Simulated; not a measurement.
CaYAlO4 (I4mm) from a database of computed structures was relaxed with 4 functionals, cell and atoms free, the symmetry of the start kept (meshes: PBE 8×8×8, r2SCAN 8×8×8, PBEsol 8×8×8, LDA 8×8×8). Calculated for a static, non-magnetic cell.

The r2SCAN result:
```xyz
7
Lattice="-1.8195 1.8195 5.9007 1.8195 -1.8195 5.9007 1.8195 1.8195 -5.9007" Properties=species:S:1:pos:R:3 pbc="T T T"
Ca    0.0000    0.0000    7.5937
Y     0.0000    0.0000    4.2337
Al    0.0000    0.0000    0.0665
O     0.0000    0.0000    9.8264
O     0.0000    0.0000    2.0063
O     0.0000    1.8195    5.8386
O     1.8195    0.0000    5.8386
```

Space group I4mm (No. 107), tetragonal; conventional cell a = 3.639 Å, c = 11.801 Å, 11.16 Å³ an atom. Ca has 9 O at 2.23–2.59 Å; Y has 9 O at 2.23–2.59 Å; Al has 6 O at 1.82–2.04 Å; O has 1 Al at 2.04 Å and 1 Ca at 2.23 Å and 4 Y at 2.59 Å; O has 1 Al at 1.94 Å and 1 Y at 2.23 Å and 4 Ca at 2.59 Å; O has 2 Al at 1.82 Å and 2 Y at 2.43 Å and 2 Ca at 2.53 Å.

Question: Order the functionals by the relaxed volume, smallest first.
A. PBE
B. r2SCAN
C. PBEsol
D. LDA

Answer: D (10.73 Å³/atom), C (11.07 Å³/atom), B (11.16 Å³/atom), A (11.45 Å³/atom).

Question: How does the cell change with PBE?

Answer: a = 3.676 Å, c = 11.859 Å; the volume differs by +2.5 % from r2SCAN's. Around Ca lie 9 O at 2.23–2.62 Å; around Y lie 9 O at 2.23–2.62 Å; around Al lie 6 O at 1.84–2.05 Å (further sites aren't listed).

Question: How does the cell change with PBEsol?

Answer: a = 3.635 Å, c = 11.733 Å; the volume differs by -0.8 % from r2SCAN's. Around Ca lie 9 O at 2.21–2.59 Å; around Y lie 9 O at 2.21–2.59 Å; around Al lie 6 O at 1.82–2.03 Å (further sites aren't listed).

Question: Held at the r2SCAN cell, what mean stress do LDA and PBE find, and does its sign point to their own minimum?

Answer: Yes. LDA -6.98 GPa, and its relaxed volume is -3.8 % from r2SCAN's; PBE +4.26 GPa, and its relaxed volume is +2.5 % from r2SCAN's. Compression counts positive, so a positive stress asks for a larger cell.

Wall time of the runs with 7 atoms in the input: LDA single point, 11 s; PBE band structure, 16 s; PBE relaxation, 29 s; PBEsol relaxation, 45 s; LDA relaxation, 55 s; r2SCAN relaxation, 83 s. They ran on 2 threads of AMD EPYC 7R13 (Zen 3). Launch command: `dft run input.yaml --threads 2 --pin off --max-ram 29491MiB --backend cpu --events-out ev --progress --plain --runs-dir out`. The times give a sense of scale, and aren't a controlled comparison. The hosts were shared, so the times are rough. The program was a development build.
